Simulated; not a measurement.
In2Pt, DFT, PBEsol, all-electron LAPW, scalar-relativistic, run on 1 thread of Intel(R) Xeon(R) 6975P-C (Granite Rapids) on a shared host.

The cell is COD entry 9009697, as deposited and not checked against the literature; nothing was relaxed. The listed cell was then made from it by scaling, straining or moving an atom.

Command: `dft run input.yaml --threads 1 --pin off --max-ram 4096MiB --backend cpu --events-out ev --progress --plain --runs-dir out`

```yaml
crystal:
  lattice:
    - [0.0, 3.1925715062, 3.1925715062]
    - [3.1925715062, 0.0, 3.1925715062]
    - [3.1925715062, 3.1925715062, 0.0]
  atoms:
    - { symbol: In, position: [0.25, 0.25, 0.25] }
    - { symbol: In, position: [0.75, 0.75, 0.75] }
    - { symbol: Pt, position: [0.0, 0.0, 0.0] }
kpoints:
  mp_grid: { grid: [11, 11, 11] }
  band_path:
    path:
      - [0.0, 0.0, 0.0]
      - [0.5, 0.0, 0.5]
      - [0.625, 0.25, 0.625]
      - [0.375, 0.375, 0.75]
      - [0.0, 0.0, 0.0]
      - [0.5, 0.5, 0.5]
      - [0.5, 0.25, 0.75]
      - [0.5, 0.0, 0.5]
    npoints: 5
scf:
  occupations: { method: fermi_dirac, width: 0.08 }
hamiltonian:
  xc: pbesol
  pseudopotentials: { kind: all_electron, lapw: { basis_error: 0.001 } }
output:
  forces: true
  stress: true
  eigenvalues: true
```

Question: How large is the problem that the program sets up?

Answer: 56 irreducible k-points, 645 plane waves at Γ, 51 bands.

Question: About how long does it take, and how much memory does it use?

Answer: 31 s of wall time for 8 SCF iterations, with a peak of 0.65 GiB. Times on shared machines scatter by tens of per cent.
